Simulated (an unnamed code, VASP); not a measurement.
**Two plane-wave programs on InP**

INCAR

```
ALGO = Fast
EDIFF = 1E-6
ENCUT = 520
GGA = PE
ISIF = 2
ISMEAR = 0
LASPH = T
LCHARG = T
LELF = T
LREAL = F
LVHAR = T
LWAVE = F
NBANDS = 16
NELM = 60
PREC = Accurate
SIGMA = 0.05
```

File KPOINTS:

```
k-points
0
Gamma
  8 8 8
```

POSCAR

```
InP
1.0
    0.0000000000      2.7473437500      2.9305000000
    3.1136562500      0.0000000000      2.9305000000
    3.1136562500      2.7473437500      0.0000000000
In P
1 1
Direct
    0.0000000000      0.0000000000      0.0000000000
    0.7500000000      0.7500000000      0.7500000000
```

Input for the unnamed code:

```yaml
crystal:
  lattice:
    - [0.0, 2.74734375, 2.9305]
    - [3.11365625, 0.0, 2.9305]
    - [3.11365625, 2.74734375, 0.0]
  atoms:
    - { symbol: In, position: [0.0, 0.0, 0.0] }
    - { symbol: P, position: [0.75, 0.75, 0.75] }
basis:
  ecutwfc: 420
kpoints:
  mp_grid: { grid: [8, 8, 8] }
hamiltonian:
  xc: pbe
scf:
  occupations: { method: gaussian, width: 0.05 }
output:
  forces: true
  stress: true
  eigenvalues: true
```

Change from the starting cell: strain +0.0625 x Voigt [1, -1, 0, 0, 0, 0], atoms carried along.

Alike in both runs: task single point; functional PBE; k mesh 8 × 8 × 8; occupations gaussian, width 0.05 eV; no spin polarisation.

|  | VASP | unnamed code |
| --- | --- | --- |
| version | VASP 6.6.1 | unnamed code |
| potentials or method | VASP PAW PBE potentials, release 64 (In_d, P) | scalar-relativistic, plane waves, PAW |
| plane-wave cutoff (eV) | 520 | 420 |
| valence electrons in the cell | 18 | 18 |

```csv
,VASP,unnamed code,unnamed code less VASP
gap on the k mesh at the Fermi level (eV),0.41,0.41,+0.002
least direct gap on the mesh (eV),0.41,0.41,+0.002
pressure (GPa),3.3,3.3,-0.02
largest component of the traceless stress (GPa),2.81,2.81,-0.006
```

The functional is the same, so the differences come from potentials, cutoffs and numerics.

Caveats: spin-orbit coupling is left out, which moves the levels of the heavy elements.
